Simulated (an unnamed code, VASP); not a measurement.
# HfS2 in VASP and in the unnamed code

```xyz
3
Lattice="3.6397 0.0000 0.0000 -1.8198 3.1520 0.0000 0.0000 0.0000 6.0556" Properties=species:S:1:pos:R:3 pbc="T T T"
Hf    0.0000    0.0000    0.0000
S     0.0000    2.1014    1.4294
S     1.8198    1.0507    4.6262
```

The cell is a database's computed one.

Alike in both runs: task relaxation of cell and atoms; functional PBE; k mesh 8 × 8 × 5; occupations fermi-dirac, width 0.05 eV; no spin polarisation.

|  | VASP | unnamed code |
| --- | --- | --- |
| version | VASP 6.6.1 | unnamed code |
| potentials or method | VASP PAW PBE potentials, release 64 (Hf_pv, S_h) | unnamed-code PAW |
| plane-wave cutoff (eV) | 980 | 420 |
| valence electrons in the cell | 22 | 38 |

VASP gave:

| Property | Result |
| --- | --- |
| relaxed volume (Å³/atom) | 25.36 |
| relaxed cell length with the largest relative difference (Å) | 6.614 |
| energy change over the relaxation (meV/atom) | -7 |

Task: Which values does the unnamed code return?

Result: Relaxed volume (Å³/atom): 26.40; relaxed cell length with the largest relative difference (Å): 6.856; energy change over the relaxation (meV/atom): -8.

The two sets of potentials don't hold the same shells in valence.

Caveats: this functional lacks dispersion, which binds the layers, so the pressure and a relaxed spacing across them are unreliable; the plane-wave basis is chosen anew once the cell has moved, so the energies of steps on either side of that aren't comparable (unnamed code). A k mesh can miss the band edges.

Time and hardware:

- unnamed code: 88 s of wall time on 2 threads of an Intel Xeon at 2.5 GHz (Skylake/Cascade Lake), started by `dft run input.yaml --threads 2 --pin off --max-ram 5632MiB --backend cpu --events-out ev --progress --plain --runs-dir out`.

Each time is that of a single run on a host shared with other jobs, which can slow it. The unnamed code's time covers its whole relaxation, of 12 steps. The unnamed code was a development build. These times show the scale of the cost.
